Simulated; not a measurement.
**Be4FeGe: a fit and a missing row**

Be4FeGe, F-43m, a = 5.978 Å. The structure is a Materials Project entry; whether it is the stable form wasn't checked. The program: PBE, PAW, 420 eV, Γ-centred 10×10×10 mesh on 6 atoms, Gaussian smearing 0.10 eV; no spin polarisation. Shape and atoms are relaxed at each volume; pressure is positive in compression.

```tsv
V (Å³/atom)	P (GPa)
7.833	25.04
8.100	17.11
8.367	10.40
8.634	4.73
8.901	0.00
9.169	?
9.436	-7.36
9.792	-11.33
```

Q: Take V0 = 8.901 Å³/atom, fit the third-order Birch–Murnaghan form to the other rows, and predict the missing pressure.

A: With the Eulerian strain f = ½[(V0/V)^(2/3) − 1] and y = P/[3f(1 + 2f)^(5/2)], the form is the line y = B0 + 1.5 B0 (B0′ − 4) f. Rows (f, y): 0.04447, 151.7; 0.03244, 150.2; 0.02105, 148.6; 0.01026, 146.1; -0.01908, 141.7; -0.03081, 143.7. Means f = 0.009722, y = 147.00; Σ(Δf)² = 0.004325, ΣΔfΔy = 0.5401; the slope is their ratio. y = 145.8 + 124.9 f GPa, so B0 = 145.8 GPa and B0′ = 4 + 2 × (124.9)/(3 × 145.8) = 4.57. At V = 9.169, f = -0.00979, y = 144.58 and P = -4.04 GPa. The run gave -3.94 GPa, so the fit is 0.10 GPa too low, within twice the rms miss on the fitted rows (0.07 GPa).

Spin polarisation was left out, and a magnetic state may lie lower.

Cost: 8 runs of about 3.4 core-minutes in all, on Arm Neoverse N1 (shared hosts).